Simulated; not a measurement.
NdSb, 2 atoms in the cell. It takes space group Fm-3m (No. 225, cubic). The conventional cell has a = 6.338 Å, b = 6.338 Å, c = 6.338 Å, α = 90.00°, β = 90.00°, γ = 90.00°. Nd (site symmetry m-3m) has 6 Sb at 3.17 Å as nearest neighbours. Around Sb (site symmetry m-3m) lie 6 Nd at 3.17 Å. 

- Program: an electronic-structure code
- Task: band structure
- Functional: r2SCAN
- Potentials or basis: all-electron LAPW, scalar-relativistic
- Cutoff: 193 eV (chosen from the basis error)
- Basis error allowed: 0.001 eV/atom
- k mesh: 7 × 7 × 7
- Occupations: fermi-dirac, width 0.05 eV
- Spin: collinear spin, ferromagnetic start
- Starting moments: [3.0, 0.0] μB

Potentials or basis: all-electron LAPW, scalar-relativistic.

Run with:

```sh
$ dft run input.yaml --threads 2 --pin off --max-ram 6144MiB --backend cpu --events-out ev --progress --plain --runs-dir out
```

Hardware: 2 threads of AMD EPYC 9R45 96-Core Processor (Zen 5), on a shared host.

Task: How long does it take, and how much memory?

Result: Run time: 29 s on 2 threads of AMD EPYC 9R45 96-Core Processor (Zen 5), on a shared host, peak memory 0.65 GiB. Counts: scf iterations 19, plane waves 387, k points 20, bands 35.
